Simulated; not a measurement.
Free-standing chains of the atoms of Ru, named by their start (strip: triangular double chain, ladder: square double chain); atoms and period are relaxed, and energies count from relaxed bulk Ru (P6_3/mmc, 13.32 Å³/atom, gap on the mesh 0.00 eV).

Level of theory: DFT PBEsol, scalar-relativistic, plane waves, PAW.

Cutoff 420 eV; k points 1×1×27 on the computed 1-atom cell (Γ-centred); Gaussian smearing, width 0.05 eV; collinear spin from starting moments 1.5 μB.

Start (linear chain):

```xyz
1
Lattice="9.0000 0.0000 0.0000 0.0000 9.3000 0.0000 0.0000 0.0000 2.3694" Properties=species:S:1:pos:R:3 pbc="T T T"
Ru    4.5000    4.6500    0.0000
```

Problem. Relax it.

Solution. The free energy falls by 281 meV/atom.

```
excess energy (eV per host atom)                      : 4.557
period (Å)                                            : 2.175
gap on the mesh (eV)                                  : 0
highest filled level or Fermi level under vacuum (eV) : 5.17
size of the moment (μB per cell)                      : 1.06
```

Relaxed structure:
```xyz
1
Lattice="9.0000 0.0000 0.0000 0.0000 9.3000 0.0000 0.0000 0.0000 2.1746" Properties=species:S:1:pos:R:3 pbc="T T T"
Ru    4.5000    4.6500    0.0000
```

Each run keeps its start's symmetry and one magnetic start, so lower states can exist.

Time: 47 s on 2 threads of Intel(R) Xeon(R) Processor @ 2.50GHz (Skylake/Cascade Lake), with other jobs on the host, peak memory 0.46 GiB.